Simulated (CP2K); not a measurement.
# AlNi (C2/m) in CP2K: notebook, part 2 of 2

CP2K 2026.2. Earlier steps stand in the parts before.

## 5. Single point, PBE

File alni_scf.inp:

```
&GLOBAL
  PROJECT alni_scf
  RUN_TYPE ENERGY_FORCE
  PRINT_LEVEL LOW
&END GLOBAL
&FORCE_EVAL
  METHOD QS
  STRESS_TENSOR ANALYTICAL
  &DFT
    BASIS_SET_FILE_NAME BASIS_MOLOPT
    BASIS_SET_FILE_NAME BASIS_MOLOPT_UZH
    POTENTIAL_FILE_NAME GTH_POTENTIALS
    &MGRID
      CUTOFF 600
      REL_CUTOFF 60
      NGRIDS 5
    &END MGRID
    &QS
      METHOD GPW
      EPS_DEFAULT 1.0E-10
    &END QS
    &KPOINTS
      SCHEME MONKHORST-PACK 5 9 5
      GAMMA_CENTERED T
      SYMMETRY T
      SYMMETRY_BACKEND SPGLIB
    &END KPOINTS
    &SCF
      SCF_GUESS ATOMIC
      EPS_SCF 1.0E-6
      MAX_SCF 100
      ADDED_MOS 20
      CHOLESKY OFF
      EPS_EIGVAL 1.0E-7
      &DIAGONALIZATION ON
        ALGORITHM STANDARD
      &END DIAGONALIZATION
      &MIXING ON
        METHOD BROYDEN_MIXING
        ALPHA 0.4
        BETA 1.5
        NBUFFER 8
      &END MIXING
      &SMEAR ON
        METHOD FERMI_DIRAC
        ELECTRONIC_TEMPERATURE [K] 580.226
      &END SMEAR
    &END SCF
    &XC
      &XC_FUNCTIONAL
        &GGA_X_PBE
        &END GGA_X_PBE
        &GGA_C_PBE
        &END GGA_C_PBE
      &END XC_FUNCTIONAL
    &END XC
    &PRINT
      &KPOINTS ON
      &END KPOINTS
      &MULLIKEN ON
      &END MULLIKEN
      &MO ON
        ENERGIES T
        OCCUPATION_NUMBERS T
        &EACH
          QS_SCF 0
        &END EACH
        ADD_LAST NUMERIC
      &END MO
      &LOWDIN ON
      &END LOWDIN
      &HIRSHFELD ON
        SHAPE_FUNCTION DENSITY
      &END HIRSHFELD
    &END PRINT
  &END DFT
  &SUBSYS
    &CELL
      A 5.3808049086 0.0000000000 0.0000000000
      B 1.2444237686 2.3853039325 0.0000000000
      C -1.1599606736 -0.7031717792 3.8808380000
      PERIODIC XYZ
    &END CELL
    &COORD
      SCALED
      Ni  0.2500000000 0.5000000000 0.5000000000
      Ni  0.7500000000 0.5000000000 0.5000000000
      Al  0.0000000000 0.0000000000 0.0000000000
      Al  0.5000000000 0.0000000000 0.0000000000
    &END COORD
    &KIND Ni
      BASIS_SET DZVP-MOLOPT-SR-GTH-q18
      POTENTIAL GTH-PBE-q18
    &END KIND
    &KIND Al
      BASIS_SET DZVP-MOLOPT-PBE-GTH-q3
      POTENTIAL GTH-PBE-q3
      POTENTIAL_FILE_NAME POTENTIAL_UZH
    &END KIND
    &PRINT
      &ATOMIC_COORDINATES ON
      &END ATOMIC_COORDINATES
      &CELL ON
      &END CELL
    &END PRINT
  &END SUBSYS
  &PRINT
    &FORCES ON
    &END FORCES
    &STRESS_TENSOR ON
    &END STRESS_TENSOR
  &END PRINT
&END FORCE_EVAL
```

Potentials or basis: GTH_POTENTIALS Ni GTH-PBE-q18; POTENTIAL_UZH Al GTH-PBE-q3; DZVP-MOLOPT-SR-GTH, DZVP-MOLOPT-PBE-GTH basis.

Command:

```
OMP_NUM_THREADS=1 cp2k.psmp -i alni_scf.inp -o alni_scf.out
```

alni_scf.out:

```text

 CP2K| version string:                                       CP2K version 2026.2
 CP2K| Input file name                                              alni_scf.inp

 GLOBAL| Force Environment number                                              1
 GLOBAL| Basis set file name                                        BASIS_MOLOPT
 GLOBAL| Potential file name                                      GTH_POTENTIALS
 GLOBAL| MM Potential file name                                     MM_POTENTIAL
 GLOBAL| Coordinate file name                                      __STD_INPUT__
 GLOBAL| Method name                                                        CP2K
 GLOBAL| Project name                                                   alni_scf
 GLOBAL| Run type                                                   ENERGY_FORCE
 GLOBAL| FFT library                                                       FFTW3
 GLOBAL| Diagonalization library                                       ScaLAPACK
 GLOBAL| Cholesky decomposition library                                ScaLAPACK
 GLOBAL| DGEMM library                                                      BLAS
 GLOBAL| Direct generalized diagonalization requested                          F
 GLOBAL| Matrix multiplication library                                 ScaLAPACK
 GLOBAL| Global print level                                                  LOW
 GLOBAL| Total number of message passing processes                             1
 GLOBAL| Number of threads for this process                                    1
 GLOBAL| CPU model name                                                  UNKNOWN

 CELL| Volume [angstrom^3]:                                            49.809993
 CELL| Vector a [angstrom]:       5.381     0.000     0.000   |a| =     5.380805
 CELL| Vector b [angstrom]:       1.244     2.385     0.000   |b| =     2.690402
 CELL| Vector c [angstrom]:      -1.160    -0.703     3.881   |c| =     4.111066
 CELL| Angle (b,c), alpha [degree]:                                   106.388906
 CELL| Angle (a,c), beta  [degree]:                                   106.388906
 CELL| Angle (a,b), gamma [degree]:                                    62.448749
 CELL| Numerically orthorhombic:                                              NO
 CELL| Periodicity                                                           XYZ

 CELL_REF| Volume [angstrom^3]:                                        49.809993
 CELL_REF| Vector a [angstrom     5.381     0.000     0.000   |a| =     5.380805
 CELL_REF| Vector b [angstrom     1.244     2.385     0.000   |b| =     2.690402
 CELL_REF| Vector c [angstrom    -1.160    -0.703     3.881   |c| =     4.111066
 CELL_REF| Angle (b,c), alpha [degree]:                               106.388906
 CELL_REF| Angle (a,c), beta  [degree]:                               106.388906
 CELL_REF| Angle (a,b), gamma [degree]:                                62.448749
 CELL_REF| Numerically orthorhombic:                                          NO
 CELL_REF| Periodicity                                                       XYZ

 GENERATE|  Preliminary Number of Bonds generated:                             0
 GENERATE|  Achieved consistency in connectivity generation.

 *******************************************************************************
 *******************************************************************************
 **            Copyright (C) by CP2K developers group (2000-2026)             **
 *******************************************************************************

 TOTAL NUMBERS AND MAXIMUM NUMBERS

  Total number of            - Atomic kinds:                                   2
                             - Atoms:                                          4
                             - Shell sets:                                     4
[... 116 lines left out ...]
     7 Broy./Diag. 0.40E+00    5.9     0.00194517      -342.8465347159 -1.10E-01
     8 Broy./Diag. 0.40E+00    5.9     0.00075030      -342.8024597995  4.41E-02
     9 Broy./Diag. 0.40E+00    5.9     0.00015661      -342.8252415336 -2.28E-02
    10 Broy./Diag. 0.40E+00    5.9     0.00005333      -342.8188311396  6.41E-03
    11 Broy./Diag. 0.40E+00    5.9     0.00004408      -342.8179277333  9.03E-04
    12 Broy./Diag. 0.40E+00    5.8     0.00003107      -342.8181534653 -2.26E-04
    13 Broy./Diag. 0.40E+00    5.9     0.00000962      -342.8181409717  1.25E-05
    14 Broy./Diag. 0.40E+00    5.9     0.00000197      -342.8182832888 -1.42E-04
    15 Broy./Diag. 0.40E+00    5.9     0.00000064      -342.8182913883 -8.10E-06

  *** SCF run converged in    15 steps ***

  Electronic density on regular grids:        -41.9999999470        0.0000000530
  Core density on regular grids:               41.9999999977       -0.0000000023
  Total charge density on r-space grids:        0.0000000507
  Total charge density g-space grids:           0.0000000507

  Overlap energy of the core charge distribution:               0.00000000000003
  Self energy of the core charge distribution:               -533.56190551162342
  Core Hamiltonian energy:                                    148.71840332155728
  Hartree energy:                                              77.61715489777438
  Exchange-correlation energy:                                -35.59157864833224
  Electronic entropic energy:                                  -0.00036544759707
  Fermi energy:                                                 0.37680610145139

  Total energy:                                              -342.81829138827214
  Total energy (extrapolated to T->0):                       -342.81810866447358

 MO| EIGENVALUES AND OCCUPATION NUMBERS FOR K POINT 1
 MO|
 MO|  Index      Eigenvalue [a.u.]        Eigenvalue [eV]             Occupation
 MO|      1              -3.504900             -95.373178               2.000000
 MO|      2              -3.504859             -95.372060               2.000000
 MO|      3              -1.918488             -52.204725               2.000000
 MO|      4              -1.918430             -52.203148               2.000000
 MO|      5              -1.907746             -51.912395               2.000000
 MO|      6              -1.907728             -51.911927               2.000000
[... 644 lines left out ...]
 MO|     40               1.304530              35.498065               0.000000
 MO|     41               1.338801              36.430630               0.000000
 MO| Sum:                                                              40.002376
 MO| E(Fermi):            0.376806 a.u.         10.253415 eV

 [... the levels of further k-points ...]

 !-----------------------------------------------------------------------------!
                     Mulliken Population Analysis

 #  Atom  Element  Kind  Atomic population                           Net charge
       1     Ni       1         18.772204                             -0.772204
       2     Ni       1         18.772204                             -0.772204
       3     Al       2          2.227798                              0.772202
       4     Al       2          2.227795                              0.772205
 # Total charge                             42.000000                  0.000000

 !-----------------------------------------------------------------------------!

 !-----------------------------------------------------------------------------!
                           Hirshfeld Charges

  #Atom  Element  Kind  Ref Charge     Population                    Net charge
      1       Ni     1      18.000         18.087                        -0.087
      2       Ni     1      18.000         18.087                        -0.087
      3       Al     2       3.000          2.913                         0.087
      4       Al     2       3.000          2.913                         0.087

  Total Charge                                                           -0.000
 !-----------------------------------------------------------------------------!

 LOWDIN POPULATION ANALYSIS

 #  Atom  Element  Kind  Atomic population                           Net charge
       1     Ni       1         19.043250                             -1.043250
       2     Ni       1         19.043250                             -1.043250
       3     Al       2          1.956750                              1.043250
       4     Al       2          1.956750                              1.043250
 # Total charge                             42.000000                  0.000000

 ENERGY| Total FORCE_EVAL ( QS ) energy [hartree]           -342.818294049398958

 FORCES| Atomic forces [hartree/bohr]
 FORCES|   Atom     x               y               z               |f|
 FORCES|      1 -1.85579753E-08  7.17746957E-09 -3.38212561E-09   2.01829950E-08
 FORCES|      2  1.62323964E-08 -7.63166523E-09 -2.52213720E-09   1.81133703E-08
 FORCES|      3  1.08018026E-09  3.23417763E-12  2.80988299E-09   3.01035584E-09
 FORCES|      4  1.22832741E-09  4.71682567E-10  3.03709301E-09   3.30986504E-09
 FORCES| Sum    -1.70712012E-11  2.07210926E-11 -5.72868100E-11
 FORCES| Total atomic force                                       6.32658532E-11

 STRESS| Analytical stress tensor [bar]
 STRESS|                        x                   y                   z
 STRESS|      x        2.06247285367E+04   1.24110243877E+04  -9.89244739872E+03
 STRESS|      y        1.24110243877E+04   1.54266454915E+04  -3.64338106207E+03
 STRESS|      z       -9.89244739872E+03  -3.64338106207E+03   2.57275555930E+04
 STRESS| 1/3 Trace                                             2.05929765404E+04
 STRESS| Determinant                                           3.33403830924E+12

 STRESS| Eigenvectors and eigenvalues of the analytical stress tensor [bar]
 STRESS|                        1                   2                   3
 STRESS| Eigenvalues   4.67109257884E+03   1.84759018930E+04   3.86319351494E+04
 STRESS|      x          -0.674355395115      0.356615578458      0.646583428708
 STRESS|      y           0.712598375133      0.543781016011      0.443289704803
 STRESS|      z          -0.193515779296      0.759689104718     -0.620825343664
```

It took 1.7 min on 1 thread of Arm Neoverse V1, shared host; peak memory 0.44 GiB.

What came out:

```yaml
Free_energy: -9328.5602 eV
Pressure: 2.1 GPa
Band_gap_on_the_k_mesh: none (metal or under the smearing width)
Mulliken_charges: Ni -0.77; Al +0.77 e
Hirshfeld_charges: Ni -0.09; Al +0.09 e
```

Caveat: Mulliken charges move with the basis; the basis of atomic orbitals isn't converged, which shifts pressures, moduli and gaps.

## 6. Single point, PBE, collinear spin, ferrimagnetic start

alni_scf.inp, as its differences from that of step 5:

```diff
@@ -12,2 +12,4 @@
     POTENTIAL_FILE_NAME GTH_POTENTIALS
+    UKS T
+    MULTIPLICITY 1
     &MGRID
@@ -30,4 +32,4 @@
       EPS_SCF 1.0E-6
-      MAX_SCF 100
-      ADDED_MOS 20
+      MAX_SCF 150
+      ADDED_MOS 20 20
       CHOLESKY OFF
@@ -38,6 +40,6 @@
       &MIXING ON
-        METHOD BROYDEN_MIXING
+        METHOD PULAY_MIXING
         ALPHA 0.4
         BETA 1.5
-        NBUFFER 8
+        NBUFFER 6
       &END MIXING
@@ -49,7 +51,3 @@
     &XC
-      &XC_FUNCTIONAL
-        &GGA_X_PBE
-        &END GGA_X_PBE
-        &GGA_C_PBE
-        &END GGA_C_PBE
+      &XC_FUNCTIONAL PBE
       &END XC_FUNCTIONAL
@@ -85,4 +83,4 @@
       SCALED
-      Ni  0.2500000000 0.5000000000 0.5000000000
-      Ni  0.7500000000 0.5000000000 0.5000000000
+      Ni1 0.2500000000 0.5000000000 0.5000000000
+      Ni2 0.7500000000 0.5000000000 0.5000000000
       Al  0.0000000000 0.0000000000 0.0000000000
@@ -90,5 +88,13 @@
     &END COORD
-    &KIND Ni
+    &KIND Ni1
+      ELEMENT Ni
       BASIS_SET DZVP-MOLOPT-SR-GTH-q18
       POTENTIAL GTH-PBE-q18
+      MAGNETIZATION 1.0
+    &END KIND
+    &KIND Ni2
+      ELEMENT Ni
+      BASIS_SET DZVP-MOLOPT-SR-GTH-q18
+      POTENTIAL GTH-PBE-q18
+      MAGNETIZATION -0.5
     &END KIND
```

Potentials or basis: GTH_POTENTIALS Ni GTH-PBE-q18; POTENTIAL_UZH Al GTH-PBE-q3; DZVP-MOLOPT-SR-GTH, DZVP-MOLOPT-PBE-GTH basis.

Command:

```
OMP_NUM_THREADS=1 cp2k.psmp -i alni_scf.inp -o alni_scf.out
```

It took 4.2 min on 1 thread of Arm Neoverse V1, shared host; peak memory 0.57 GiB.

The run converged. Its results:

* Free energy: -9328.5606 eV
* Pressure: 2.1 GPa
* Band gap on the k mesh: none (metal or under the smearing width)
* Net moment: 0.00 μB per cell
* Absolute moment: 0.00 μB per cell
* Mulliken charges: Ni -0.77; Al +0.77 e
* Hirshfeld charges: Ni -0.09; Al +0.09 e

Stress tensor (GPa, compression positive):
```
 2.06  1.24 -0.99
 1.24  1.54 -0.36
-0.99 -0.36  2.57
```

Levels at points of the mesh, in eV from the Fermi level:
Spin up:
```csv
k point,band 17,band 18,band 19,band 20,band 21,band 22,band 23,band 24,band 25,band 26
"(0.00, 0.00, 0.00)",-1.58,-1.53,-1.36,-1.23,-0.46,0.37,2.70,2.82,5.69,7.96
```
Spin down:
| k point | band 18 | band 19 | band 20 | band 21 | band 22 | band 23 | band 24 | band 25 |
| --- | --- | --- | --- | --- | --- | --- | --- | --- |
| (0.00, 0.00, 0.00) | -1.53 | -1.36 | -1.23 | -0.46 | 0.37 | 2.70 | 2.82 | 5.69 |

Caveat: Mulliken charges move with the basis; the basis of atomic orbitals isn't converged, which shifts pressures, moduli and gaps.

## 7. Single point, PBE, collinear spin, zero start

alni_scf.inp, as its differences from that of step 6:

```diff
@@ -83,4 +83,4 @@
       SCALED
-      Ni1 0.2500000000 0.5000000000 0.5000000000
-      Ni2 0.7500000000 0.5000000000 0.5000000000
+      Ni  0.2500000000 0.5000000000 0.5000000000
+      Ni  0.7500000000 0.5000000000 0.5000000000
       Al  0.0000000000 0.0000000000 0.0000000000
@@ -88,13 +88,5 @@
     &END COORD
-    &KIND Ni1
-      ELEMENT Ni
+    &KIND Ni
       BASIS_SET DZVP-MOLOPT-SR-GTH-q18
       POTENTIAL GTH-PBE-q18
-      MAGNETIZATION 1.0
-    &END KIND
-    &KIND Ni2
-      ELEMENT Ni
-      BASIS_SET DZVP-MOLOPT-SR-GTH-q18
-      POTENTIAL GTH-PBE-q18
-      MAGNETIZATION -0.5
     &END KIND
```

Command:

```
OMP_NUM_THREADS=1 cp2k.psmp -i alni_scf.inp -o alni_scf.out
```

It took 2.9 min on 1 thread of Arm Neoverse V1, shared host; peak memory 0.55 GiB.

The run converged. Its results:

```yaml
Free_energy: -9328.5606 eV
Pressure: 2.1 GPa
Band_gap_on_the_k_mesh: none (metal or under the smearing width)
Net_moment: 0.00 μB per cell
Absolute_moment: 0.00 μB per cell
Mulliken_charges: Ni -0.77; Al +0.77 e
Hirshfeld_charges: Ni -0.09; Al +0.09 e
```

Stress tensor (GPa, compression positive):
```
 2.06  1.24 -0.99
 1.24  1.54 -0.36
-0.99 -0.36  2.57
```

Levels at points of the mesh, in eV from the Fermi level:
Spin up:
| k point | band 17 | band 18 | band 19 | band 20 | band 21 | band 22 | band 23 | band 24 | band 25 | band 26 |
| --- | --- | --- | --- | --- | --- | --- | --- | --- | --- | --- |
| (0.00, 0.00, 0.00) | -1.58 | -1.53 | -1.36 | -1.23 | -0.46 | 0.37 | 2.70 | 2.82 | 5.69 | 7.96 |
Spin down:
```csv
k point,band 19,band 20,band 21,band 22,band 23,band 24
"(0.00, 0.00, 0.00)",-1.36,-1.23,-0.46,0.37,2.70,2.82
```

Caveat: Mulliken charges move with the basis; the basis of atomic orbitals isn't converged, which shifts pressures, moduli and gaps.

## 8. Summary

| spin | MAX_SCF | MIXING METHOD | NBUFFER | MULTIPLICITY of the start | ADDED_MOS | gap on the mesh (eV) | pressure (GPa) | moment (μB) |
| --- | --- | --- | --- | --- | --- | --- | --- | --- |
| collinear, ferromagnetic start | 150 | PULAY_MIXING | 6 | 3 | [20, 22] | - | 2.1 | 0.00 |
| collinear, antiferromagnetic start | 150 | PULAY_MIXING | 6 | 1 | [20, 20] | none | 2.1 | 0.00 |
| off | 100 | BROYDEN_MIXING | 8 | - | [20] | none | 2.1 | - |
| collinear, ferrimagnetic start | 150 | PULAY_MIXING | 6 | 1 | [20, 20] | none | 2.1 | 0.00 |
| collinear, zero start | 150 | PULAY_MIXING | 6 | 1 | [20, 20] | none | 2.1 | 0.00 |

Alike in all rows: task single point; level PBE; potentials or basis GTH_POTENTIALS Ni GTH-PBE-q18; POTENTIAL_UZH Al GTH-PBE-q3; DZVP-MOLOPT-SR-GTH, DZVP-MOLOPT-PBE-GTH basis; cell as given; k mesh 5 × 9 × 5; smearing fermi-dirac 0.05 eV.

Caveats: the basis of atomic orbitals isn't converged, which shifts pressures, moduli and gaps.

Absolute energies hang on the potentials; compare differences alone.
